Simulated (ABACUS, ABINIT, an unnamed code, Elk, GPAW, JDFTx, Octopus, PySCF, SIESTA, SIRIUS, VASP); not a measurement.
**InP: programs and potentials compared**

```
CELL_PARAMETERS angstrom
0.00000 2.93050 2.93050
2.93050 0.00000 2.93050
2.93050 2.93050 0.00000
ATOMIC_POSITIONS crystal
In 0.00000 0.00000 0.00000
P 0.75000 0.75000 0.75000
```

Alike in all runs: functional PBE; k mesh 8 × 8 × 8; occupations fermi-dirac, width 0.05 eV; no spin polarisation; no spin-orbit coupling. Pressure is positive in compression and, in plane waves, holds the error of the finite cutoff, which the unnamed code's Pulay term estimates and takes out.

```
                                                                                   program and potentials  plane-wave cutoff (eV)         notes  band gap (eV)  pressure (GPa)
SIESTA, files PseudoDojo sr-pbe-0.4.1-standard, DZP (energy shift 0.003 Ry; two zetas on semicore shells)                       -  atomic basis           0.86            3.63
                                                                      VASP, PBE PAW files In_d, P, 520 eV                     520             -           0.71            3.28
                                                               GPAW, GPAW PAW data sets (gpaw-data 1.2.1)                     600             -           0.71            3.04
                                                  PySCF, DZVP-MOLOPT-SR/GTH-PBE (potentials made for PBE)                       -  atomic basis           0.68               -
                                                            SIRIUS, all-electron FP-LAPW, apw+lo standard                       -             -           0.71               -
                                                                   unnamed, unnamed-code PAW (earlier soft set)                     420             -           0.71            3.35
                                                          unnamed, all-electron LAPW, scalar-relativistic                       -             -           0.71            3.34
                                                                    Elk, all-electron APW+lo, large basis                       -             -           0.71               -
                                                                    JDFTx, PseudoDojo-SR-PBE-0.5-standard                     952             -           0.71            3.40
                                                            Octopus, pseudodojo_pbe (PseudoDojo 0.5, PBE)                       -             -           0.71               -
                                                 ABACUS, PseudoDojo NC SR 0.4.1 PBE standard, plane waves                     966             -           0.71            3.40
                                                                                 ABINIT, JTH PAW PBE v2.0                     599             -           0.70            3.32
```

The band gap spans 0.68 (PySCF, DZVP-MOLOPT-SR/GTH-PBE (potentials made for PBE)) to 0.86 eV (SIESTA, files PseudoDojo sr-pbe-0.4.1-standard, DZP (energy shift 0.003 Ry; two zetas on semicore shells)), with all-electron results at 0.71. The pressure spans 3.04 (GPAW, GPAW PAW data sets (gpaw-data 1.2.1)) to 3.63 GPa (SIESTA, files PseudoDojo sr-pbe-0.4.1-standard, DZP (energy shift 0.003 Ry; two zetas on semicore shells)), with all-electron results at 3.34. Rows in atomic bases carry the error of their basis and grid, which can be large.

Differences between rows come from potentials, basis sets and numerical settings, since the functional is the same but for its coding. Runs on potential files found faulty are left out.

Timing (inputs of 2 atoms): PBE single point in the unnamed code (2 runs), 1.4 to 11 s each on one thread. Each time covers all that its run computed. The hosts were shared with other jobs. The unnamed code was a development build.
